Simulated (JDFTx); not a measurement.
Runs of JDFTx 1.7.0 (patched build) on CsBr. It takes space group Pm-3m (No. 221, cubic). The conventional cell has a = 4.326 Å, b = 4.326 Å, c = 4.326 Å, α = 90.00°, β = 90.00°, γ = 90.00°. Around Cs (site symmetry m-3m) lie 8 Br at 3.75 Å. Around Br (site symmetry m-3m) lie 8 Cs at 3.75 Å. The cell comes from a database or a generator and needn't be the stable form of this composition.

```tsv
task	level	potentials or basis	k mesh	cutoff (eV)	smearing	max SCF steps	SCF threshold on the energy	solver of the electrons	band ratio of the Davidson solver	further solve for the empty bands	mesh quality	gap on the mesh (eV)	pressure (GPa)
single point	PBEsol	PseudoDojo-SR-PBEsol-0.4.1-standard with smoothed tails	6 × 6 × 6	680	fermi-dirac 0.02 eV	100	1e-09 Ha	scf	-	yes	not flagged	(c)	(b)
single point	PBE0 (exact-exchange share 0.3)	PseudoDojo-SR-PBE-0.5-standard with smoothed tails	2 × 2 × 2	680	fermi-dirac 0.05 eV	100	1e-07 Ha	scf	-	yes	coarse	6.74	1.0
single point	PBE0 (exact-exchange share 0.2)	PseudoDojo-SR-PBE-0.5-standard with smoothed tails	2 × 2 × 2	680	fermi-dirac 0.05 eV	100	1e-07 Ha	scf	-	yes	coarse	(a)	1.1
single point	HSE06	PseudoDojo-SR-PBE-0.5-standard with smoothed tails	3 × 3 × 3	680	fermi-dirac 0.05 eV	100	1e-07 Ha	scf	-	yes	coarse	5.63	0.4
```

Alike in all rows: no spin polarisation; cell as given.

Q: Estimate the missing entries.

A: (a) 5.94; (b) -0.8; (c) 4.23.

Caveats: some runs use coarse meshes; spin-orbit coupling is left out, which moves the levels of the heavy elements; the hybrid runs on potentials with a model core (some runs); the potentials were made for another functional, which shifts forces and pressure (some runs); this program's HSE differs a little from the usual definition (some runs).

A k mesh can miss the band edges, and the runs leave out spin-orbit coupling on Br, Cs.

Wall-clock times with 2 atoms in the input: PBEsol single point, 42 s on one thread of Intel Xeon 6975P-C (Granite Rapids); PBE0 single point (2 runs), 5.8 to 7 min each on one thread of Intel Xeon Platinum 8259CL (Skylake/Cascade Lake); HSE06 single point, 11 min on 2 threads of Arm Neoverse V2. Launch command of the longest: `jdftx -c 2 -i CsBr.in -o CsBr.out`. Each time covers all that its run computed. The hosts were shared with other jobs, which can slow a run.
